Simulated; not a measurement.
ThP, one cell by several methods

```
Th P
1.0
     0.00000    2.91350    2.91350
     2.91350    0.00000    2.91350
     2.91350    2.91350    0.00000
Th P
1 1
Direct
  0.00000 0.00000 0.00000
  0.50000 0.50000 0.50000
```

Atoms are numbered in the order listed.

The cell is COD entry 2300553, as deposited and not checked against the literature; nothing was relaxed.

Spin–orbit coupling is left out, though it moves levels of the heavy atoms by tenths of an eV or more.

Levels of theory: DFT, PBE, PAW with the program's default frozen-core files, scalar-relativistic; DFT, PBE, all-electron PAW with datasets made for the crystal, scalar-relativistic; DFT, PBE, all-electron LAPW, scalar-relativistic.

For PAW: a Γ-centred 12×12×12 k mesh, Fermi–Dirac smearing of 0.03 eV, cutoff 420 eV, no spin polarisation. The crystal-made all-electron datasets (AE datasets) take a cutoff of 280 eV at this cell. LAPW targets a basis error of 0.25 meV/atom. The runs share mesh, smearing and spin set-up. Plane-wave (PAW) pressures include the program's estimate of the Pulay term.

Stress and pressure are positive in compression.

Levels count from the Fermi level.

```
                      quantity     PAW  AE datasets    LAPW
                pressure (GPa)    1.75         1.80    1.80
highest filled level at L (eV)  -3.470       -3.472  -3.472
  lowest empty level at L (eV)   1.001        1.005   1.005
highest filled level at U (eV)  -0.506       -0.506  -0.506
  lowest empty level at U (eV)   1.668        1.673   1.673
highest filled level at W (eV)  -2.263       -2.263  -2.263
  lowest empty level at W (eV)   0.560        0.561   0.561
```

PAW's pressure differs from the LAPW value by -0.05 GPa. Datasets made for the crystal and LAPW share parts of one code, so their agreement isn't an independent check.

Cost: 3 timed runs behind this (inputs of 2 atoms) took 13 to 47 s of wall time each, on one thread of Intel Xeon Platinum 8488C (Sapphire Rapids), where recorded. Some hosts were shared, and the program was a development build.
